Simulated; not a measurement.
# RuPbO3: magnetic order and moments

One table from this session's results is given with a row withheld; the runs are named, their logs left out.

Program: an electronic-structure code. Level of theory: DFT PBE, scalar-relativistic, plane waves, PAW. These are calculated values, not measurements.

**The starting structure**

Symmetry: Pm-3m, No. 221, cubic system. Conventional cell: a = 4.000 Å, b = 4.000 Å, c = 4.000 Å, α = 90.00°, β = 90.00°, γ = 90.00°. Around Ru (site symmetry m-3m) lie 6 O at 2.00 Å. Pb (site symmetry m-3m) is surrounded by 12 O at 2.83 Å. O (site symmetry 4/mmm) has 2 Ru at 2.00 Å and 4 Pb at 2.83 Å in its first shell of neighbours.

As a file:

```xyz
5
Lattice="4.0001 0.0000 0.0000 0.0000 4.0001 0.0000 0.0000 0.0000 4.0001" Properties=species:S:1:pos:R:3 pbc="T T T"
Ru    0.0000    0.0000    0.0000
Pb    2.0001    2.0001    2.0001
O     0.0000    0.0000    2.0001
O     0.0000    2.0001    0.0000
O     2.0001    0.0000    0.0000
```

The structure comes from the Materials Project (structure only); it is used as listed.

The first run:

input.yaml

```yaml
crystal:
  lattice:
    - [4.000143, 0.0, 0.0]
    - [0.0, 4.000143, 0.0]
    - [0.0, 0.0, 4.000143]
  atoms:
    - { symbol: Ru, position: [0.0, 0.0, 0.0], spin: 1.0 }
    - { symbol: Pb, position: [0.5, 0.5, 0.5] }
    - { symbol: O, position: [0.0, 0.0, 0.5] }
    - { symbol: O, position: [0.0, 0.5, 0.0] }
    - { symbol: O, position: [0.5, 0.0, 0.0] }
basis:
  ecutwfc: 420
kpoints:
  mp_grid: { grid: [4, 4, 4] }
hamiltonian:
  xc: pbe
scf:
  occupations: { method: gaussian, width: 0.1 }
output:
  forces: true
  stress: true
  eigenvalues: true
  populations: true
magnetization:
  spin_polarized: true
```

Command:

```bash
$ dft run input.yaml --threads 1 --pin off --max-ram 2560MiB --backend cpu --events-out ev --progress --plain --runs-dir out
```

Among the steps run: A first look at the start; The base run, for reference; Magnetic start: no spin polarisation; Magnetic start: ferromagnetic; Magnetic start: large parallel starting moments; Magnetic start: antiferromagnetic, doubled cell, propagation vector (0, 0, 1/2); Magnetic start: antiferromagnetic, doubled cell, propagation vector (0, 1/2, 1/2); Start: antiferromagnetic, doubled cell, propagation vector (1/2, 1/2, 1/2); Start: small parallel starting moments.

One of the session's tables, all rows but one given; the rest of the session is left out.

It belongs to the step «The magnetic starts in order of energy». 

| start | energy above the lowest (meV/atom) | pressure (GPa) |
| --- | --- | --- |
| ferromagnetic | 0.00 | -1.9 |
| large parallel starting moments | 0.00 | -1.9 |
| small parallel starting moments | 0.00 | -1.9 |
| antiferromagnetic, doubled cell, propagation vector (0, 0, 1/2) | ? | ? |
| antiferromagnetic, doubled cell, propagation vector (0, 1/2, 1/2) | 12.2 | -2.0 |
| antiferromagnetic, doubled cell, propagation vector (1/2, 1/2, 1/2) | 14.3 | -2.4 |
| no spin | 19.0 | -2.9 |

**Question.** Estimate the row for antiferromagnetic, doubled cell, propagation vector (0, 0, 1/2).

As computed: energy above the lowest (meV/atom): 9.40; pressure (GPa): -1.7. In the column «energy above the lowest (meV/atom)» it lies between small parallel starting moments (0.00) and antiferromagnetic, doubled cell, propagation vector (0, 1/2, 1/2) (12.2).

To keep in mind: Only these starts were tried, so a lower state is not ruled out.

Timing: 9 of the runs behind this (PBE single point; inputs of 5 to 10 atoms) needed 4.2 to 51 s of wall time each (median 17 s), on one thread of Intel Xeon at 2.6 GHz (Ice Lake). The hosts were shared with other jobs. The program was a development build.
